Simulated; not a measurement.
Generalised stacking fault in AlCu$_{3}$

Method: DFT PBEsol, scalar-relativistic, plane waves, PAW. Settings: plane waves to 420 eV, k-mesh 9×8×5 (Γ-centred), Gaussian smearing 0.15 eV. No spin polarisation. Energies are free energies at this smearing, counted from the undisturbed cell; pressure is positive in compression.

Zero of the scan (relaxed at this level; it needn't be the usual structure):

```yaml
crystal:
  lattice:
    - [-4.17564, 0.00000, 0.00000]
    - [0.00000, -5.11832, 0.00000]
    - [0.00000, 0.00000, 8.94544]
  atoms:
    - { symbol: Al, position: [0.00000, 0.00000, 0.08211] }
    - { symbol: Al, position: [0.00000, 0.00000, 0.58211] }
    - { symbol: Al, position: [0.50000, 0.50000, 0.91789] }
    - { symbol: Al, position: [0.50000, 0.50000, 0.41789] }
    - { symbol: Cu, position: [0.00000, 0.50000, 0.08404] }
    - { symbol: Cu, position: [0.00000, 0.50000, 0.58404] }
    - { symbol: Cu, position: [0.50000, 0.00000, 0.91596] }
    - { symbol: Cu, position: [0.50000, 0.00000, 0.41596] }
    - { symbol: Cu, position: [0.00000, 0.74898, 0.83195] }
    - { symbol: Cu, position: [0.00000, 0.74898, 0.33195] }
    - { symbol: Cu, position: [0.00000, 0.25102, 0.83195] }
    - { symbol: Cu, position: [0.00000, 0.25102, 0.33195] }
    - { symbol: Cu, position: [0.50000, 0.75102, 0.16805] }
    - { symbol: Cu, position: [0.50000, 0.75102, 0.66805] }
    - { symbol: Cu, position: [0.50000, 0.24898, 0.16805] }
    - { symbol: Cu, position: [0.50000, 0.24898, 0.66805] }
```

The cut lies on the cell's a–b face, a (0 0 1) plane (indices in the standard cell, whose axes needn't be the Cartesian ones shown) of area 21.37 Å², between layers 1.47 Å apart. Vector c is tilted by f times 1·a + 0·b (length 4.176 Å) with the atoms' Cartesian places fixed: one unrelaxed fault a cell. The cell is metallic on the mesh throughout.

Task: Over the sampled range (0.0000 to 0.5000), is the undisturbed cell the lowest point?

Result: Yes, every other sampled point lies higher.

The scan:

| f | γ (mJ/m²) |
| --- | --- |
| 0.0000 | 0 |
| 0.1000 | 379 |
| 0.2000 | 1979 |
| 0.3000 | 5599 |
| 0.4000 | 10466 |
| 0.5000 | 12964 |

Cost: 6 runs of about 26 core-minutes in all, on Arm Neoverse V1 (shared hosts).